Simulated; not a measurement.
## What strain does to Zn2SeS (R3m)

Zn2SeS (R3m) from a database structure, relaxed with r2SCAN in a plane-wave code. It is trigonal, R3m (No. 160); conventional cell a = 3.908 Å, c = 19.162 Å, 21.12 Å³ an atom. Around Zn lie 1 S at 2.33 Å and 3 Se at 2.42 Å; around Zn lie 3 S at 2.37 Å and 1 Se at 2.45 Å; around Se lie 4 Zn at 2.42–2.45 Å; around S lie 4 Zn at 2.33–2.37 Å.

The axes x, y and z are those of this cell:
```
CELL_PARAMETERS angstrom
1.95392 1.12810 6.38727
-1.95392 1.12810 6.38727
0.00000 -2.25619 6.38727
ATOMIC_POSITIONS crystal
Zn 0.00377 0.00377 0.00377
Zn 0.49639 0.49639 0.49639
Se 0.62444 0.62444 0.62444
S 0.12539 0.12539 0.12539
```

Unstrained: PBE gives a direct gap of 1.485 eV at Γ. The r2SCAN gap is direct at Γ: 2.035 eV. With HSE06 the gap is 2.618 eV and direct, at Γ. Meshes: PBE 8×8×8, r2SCAN 8×8×8, HSE06 6×6×6. Strains are changes of length per length. After each strain the atoms were relaxed again with r2SCAN within the symmetry that the strain leaves, so tilts or polar shifts that break it weren't tested; points keep the names that they have in the unstrained zone. Calculated for a static, non-magnetic cell.

Changes of the least gap in eV (an overlap counts as a negative gap):
```tsv
strain	volume change (%)	space group	PBE	r2SCAN	HSE06	energy rise, r2SCAN (meV/atom)
uniaxial +2.3 % along z	+2.3	R3m	-0.149	-0.156	-0.165	4.5
isotropic -0.58 % on every length	-1.7	R3m	+0.067	+0.071	+0.074	1.4
uniaxial +4.0 % along x	+4.0	Cm	-0.209	-0.224	-0.232	12.2
isotropic -2.67 % on every length	-7.8	R3m	+0.310	+0.326	+0.337	32.9
```

Uniaxial +2.3 % along z, other directions held. HSE06: the gap goes from 2.618 to 2.453 eV (-0.165 eV); with r2SCAN the top three valence levels at Γ, grouped 2+1 from the top over 203 meV, become 2+1 over 347 meV. Stress change with r2SCAN, compression positive: xx -0.86, yy -0.86, zz -2.93 GPa.

Isotropic -0.58 % on every length. HSE06: the gap goes from 2.618 to 2.692 eV (+0.074 eV). Stress change with r2SCAN, compression positive: xx +1.29, yy +1.29, zz +1.30 GPa. For HSE06, dE_g/d ln V = -4.2 eV over this step.

Uniaxial +4.0 % along x, other directions held. HSE06: the gap goes from 2.618 to 2.386 eV (-0.232 eV); with r2SCAN the top three valence levels at Γ, grouped 2+1 from the top over 203 meV, become 1+1+1 over 187 meV. Stress change with r2SCAN, compression positive: xx -4.47, yy -1.74, zz -1.44, yz +0.45 GPa.

Isotropic -2.67 % on every length. HSE06: the gap goes from 2.618 to 2.955 eV (+0.337 eV); with r2SCAN the top three valence levels at Γ, grouped 2+1 from the top over 203 meV, become 2+1 over 221 meV. Stress change with r2SCAN, compression positive: xx +6.89, yy +6.89, zz +6.93 GPa. For HSE06, dE_g/d ln V = -4.2 eV over this step.

Spin-orbit coupling is left out.

The splittings at Γ are without spin-orbit coupling, which regroups them where it is of like size or larger.

Wall times with 4 atoms in the input: PBE single point (5 runs), 5.2 to 12 s each; r2SCAN single point (5 runs), 11 to 30 s each; HSE06 single point (5 runs), 3.1 to 4.5 min each. They ran on 4 threads of Arm Neoverse V1. Launch command: `dft run input.yaml --threads 4 --pin off --max-ram 4608MiB --backend cpu --events-out ev --progress --plain --runs-dir out`. Each time covers all that its run computed. The hosts were shared, so the times are rough. The program was a development build.
